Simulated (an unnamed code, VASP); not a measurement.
**CuO (Tenorite): VASP beside the unnamed code**

Contents of INCAR:

```
SYSTEM = CuO
ALGO = Fast
EDIFF = 1E-8
ENCUT = 520
GGA = PE
ISIF = 2
ISMEAR = 0
LASPH = .True.
LCHARG = .False.
LEFG = .True.
LREAL = .False.
LWAVE = .False.
NELM = 80
PREC = Accurate
SIGMA = 0.02
```

KPOINTS

```
k-points
0
Gamma
  10 10 5
  0 0 0
```

POSCAR

```
CuO
1.0
    2.3418500000     -1.7113000000      0.0000000000
    2.3418500000      1.7113000000      0.0000000000
   -0.8500274268      0.0000000000      5.0578693947
Cu O
2 2
Direct
    0.5000000000      0.0000000000      0.5000000000
    0.0000000000      0.5000000000      0.0000000000
    0.4184000000      0.5816000000      0.7500000000
    0.5816000000      0.4184000000      0.2500000000
```

The input input.yaml:

```yaml
crystal:
  lattice:
    - [2.34185, -1.7113, 0.0]
    - [2.34185, 1.7113, 0.0]
    - [-0.8500274268, 0.0, 5.0578693947]
  atoms:
    - { symbol: Cu, position: [0.5, 0.0, 0.5] }
    - { symbol: Cu, position: [0.0, 0.5, 0.0] }
    - { symbol: O, position: [0.4184, 0.5816, 0.75] }
    - { symbol: O, position: [0.5816, 0.4184, 0.25] }
hamiltonian:
  xc: pbe
  pseudopotentials: { kind: paw }
kpoints:
  mp_grid: { grid: [10, 10, 5] }
scf:
  occupations: { method: gaussian, width: 0.02 }
output:
  forces: true
  stress: true
  eigenvalues: true
```

Alike in both runs: functional PBE; k mesh 10 × 10 × 5; occupations gaussian, width 0.02 eV; no spin polarisation.

|  | VASP | unnamed code |
| --- | --- | --- |
| version | VASP 6.6.1 | unnamed code |
| potentials or method | VASP PAW PBE potentials, release 64 (Cu, O) | unnamed-code PAW |
| plane-wave cutoff (eV) | 520 | 420 |
| valence electrons in the cell | 34 | 50 |
| task | electric field gradients | single point |

|  | VASP | unnamed code | unnamed code less VASP |
| --- | --- | --- | --- |
| gap on the k mesh at the Fermi level (eV) | none | none | - |
| pressure (GPa) | 6.4 | 5.7 | -0.68 |
| largest component of the traceless stress (GPa) | 1.35 | 1.29 | -0.063 |
| rms of the force components (eV/Å) | 0.089 | 0.107 | +0.0177 |

Atom by atom the forces differ by 0.018 eV/Å (rms over components). A gap of «none» marks a metal or a gap that the smearing closes. The two sets of potentials don't hold the same shells in valence.

Caveats: the run has no spin polarisation; semilocal functionals often make such compounds metallic where correlation or magnetic order opens a gap, which also shifts bond lengths; the pressure holds a Pulay correction of +0.7 GPa for the finite cutoff (unnamed code). With open d or f shells a metallic result of PBE can be an artefact of self-interaction; +U or a hybrid may open a gap.

Run times:

- unnamed code: 8.4 s of wall time on 2 threads of an Intel Xeon at 2.5 GHz (Skylake/Cascade Lake), started by `dft run input.yaml --threads 2 --pin off --max-ram 5632MiB --backend cpu --events-out ev --progress --plain --runs-dir out`.

Each run was timed once on a shared host, so it is rough. A run may also have computed things that aren't shown. The unnamed code was a development build. These times show the scale of the cost.
